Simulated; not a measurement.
## Notes on NaCuO

```
CELL_PARAMETERS angstrom
-4.47820 4.47820 2.35812
4.47820 -4.47820 2.35812
4.47820 4.47820 -2.35812
ATOMIC_POSITIONS crystal
O 0.00000 0.29170 0.29170
O 0.29170 0.00000 0.29170
O 0.00000 0.70830 0.70830
O 0.70830 0.00000 0.70830
Na 0.17360 0.50000 0.67360
Na 0.50000 0.82640 0.32640
Na 0.82640 0.50000 0.32640
Na 0.50000 0.17360 0.67360
Cu 0.14830 0.14830 0.29660
Cu 0.14830 0.85170 0.00000
Cu 0.85170 0.85170 0.70340
Cu 0.85170 0.14830 0.00000
```

Level: PBE, with U_eff = 1.16 eV on Cu d (all-electron-ortho-atomic projectors), collinear spin; 420 eV; 4×4×4 Γ-centred mesh; fermi-dirac occupations (width 0.1 eV); the program, fixed geometry.

The state carries no moments; the state need not be the lowest.

(1) Which atom feels the largest force, and which way?

(2) What does the stress say?

(3) What is the character of the valence top and the conduction bottom?

(4) Describe some of the short contacts.

(5) Metal or insulator? Give the gap.

Origin: a database entry at a rescaled volume. Caveats: the input typed no starting moments.

## Answers

(1) The largest is on O1 (and as large on other atoms): 0.17 eV/Å, components (0.17, 0.00, 0.00). It makes 134° with the line to a nearest neighbour, Cu9 at 1.85 Å.

(2) The pressure is -0.2 GPa (compression positive), so with the atoms held at these fractions the cell is close to zero pressure.

(3) Within 0.7 eV of the edges, the states project mainly on Cu d (59 %) and O p (32 %) below the gap and on Na s (36 %), Cu d (18 %) and O p (15 %) above it.

(4) O–Cu at 1.85 Å: least valence density 0.83 e/Å³ and ELF 0.26 there. Na–O at 2.38 Å: least valence density 0.14 e/Å³ and ELF 0.03 there, a closed-shell (ionic or weak) contact. These are pseudo-fields; inside the PAW spheres they differ from the all-electron ones.

(5) The gap is 1.32 eV, indirect or between spins (the least direct gap found is 1.47 eV).

The run behind this (12 atoms in its input) took 76 s on 2 threads of Intel Xeon 6975P-C (Granite Rapids). The command was `dft run input.yaml --threads 2 --pin off --max-ram 5120MiB --backend cpu --events-out ev --progress --plain --runs-dir out`. The host was shared, so the time is rough. The program was a development build.
